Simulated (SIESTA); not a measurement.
CSO:

```
S O C
1.0
     2.60072   -3.62786    0.00000
     2.60072    3.62786    0.00000
    -0.93099    0.00000    4.14162
S O C
1 1 1
Direct
  0.31168 0.31168 0.99850
  0.78374 0.78374 0.43643
  0.58039 0.58039 0.24835
```

The cell comes from a database or a generator and needn't be the stable form of this composition.

Base run:

* Program: SIESTA 5.4.2
* Functional: BLYP
* Potentials or basis: PseudoDojo 0.4 standard (PBE files)
* Basis: DZP (energy shift 0.003 Ry)
* Grid cutoff: 800 Ry
* Energy shift: 0.003 Ry
* k mesh: 7 × 7 × 7
* Occupations: fermi-dirac, width 0.05 eV
* Spin: no spin polarisation

Its results: band gap on the k mesh 4.92 eV, indirect (least direct gap 4.99 eV); pressure 3.9 GPa; largest force 2.199 eV/Å.

Problem. The run is repeated on the same cell with these changes: functional from BLYP to AM05; potentials or basis from PseudoDojo 0.4 standard (PBE files) to PseudoDojo 0.4 standard (PBEsol files). What comes out?

Solution. Band gap on the k mesh 4.98 eV, indirect (least direct gap 5.04 eV); pressure 2.4 GPa; largest force 1.427 eV/Å.

Caveats: the potentials were made for another functional, which shifts forces and pressure; the basis of atomic orbitals isn't converged, which shifts pressures, moduli and gaps.

Wall time of the runs with 3 atoms in the input: BLYP band structure, 23 s; AM05 band structure, 24 s. They ran on one thread of Arm Neoverse V1. Launch command of the longer: `siesta CSO.fdf > CSO.out 2>&1`. The times give a sense of scale, and aren't a controlled comparison. The hosts were shared with other jobs.
